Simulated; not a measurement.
AlCd3 under changes of volume

One of the cells (21.490 Å³/atom); the others are scaled copies at fixed shape and fractional positions:

```
CELL_PARAMETERS angstrom
-2.19379 2.19379 4.46522
2.19379 -2.19379 4.46522
2.19379 2.19379 -4.46522
ATOMIC_POSITIONS crystal
Cd 0.50000 0.50000 0.00000
Cd 0.25000 0.75000 0.50000
Cd 0.75000 0.25000 0.50000
Al 0.00000 0.00000 0.00000
```

The cell comes from a database or a generator and needn't be the stable form of this composition.

```yaml
Program: an electronic-structure code
Functional: PBE
Potentials_or_basis: built-in PAW
Cutoff: "420 eV (not typed: the program's choice for these potentials)"
k_mesh: 9 × 9 × 9
Occupations: fermi-dirac, width 0.05 eV
Spin: no spin polarisation
```

```tsv
volume (Å³/atom)	energy over the lowest point (meV/atom)	pressure (GPa)
20.200	14.24	3.7
20.630	6.12	2.3
21.060	1.51	1.1
21.490	0.00	0.0
21.920	1.20	-0.9
22.349	?	?
22.779	10.38	-2.4
```

Problem. What does the run at 22.349 Å³/atom give?

Solution. Energy over the lowest point 4.76 meV/atom; pressure -1.7 GPa.

Worked out: A Birch-Murnaghan fit of order 3 (a polynomial in V^(-2/3)) to the other rows has its minimum at 21.51 Å³/atom with B0 = V·E''(V) = 50 GPa and B' = 5.6 at fixed shape and positions, which overstates the stiffness. It gives 4.75 meV/atom at 22.349 Å³/atom, against the run's 4.76, and -dE/dV = -1.7 GPa, against -1.7.

Energies are extrapolated to zero smearing.

Cost: 7 timed runs behind this (PBE single point; inputs of 4 atoms) took 4.4 to 6.8 s of wall time each (median 4.6 s), on 2 threads of Arm Neoverse V2. Launch command: `dft run input.yaml --threads 2 --pin off --max-ram 5120MiB --backend cpu --events-out ev --progress --plain --runs-dir out`. The hosts were shared with other jobs. The program was a development build.
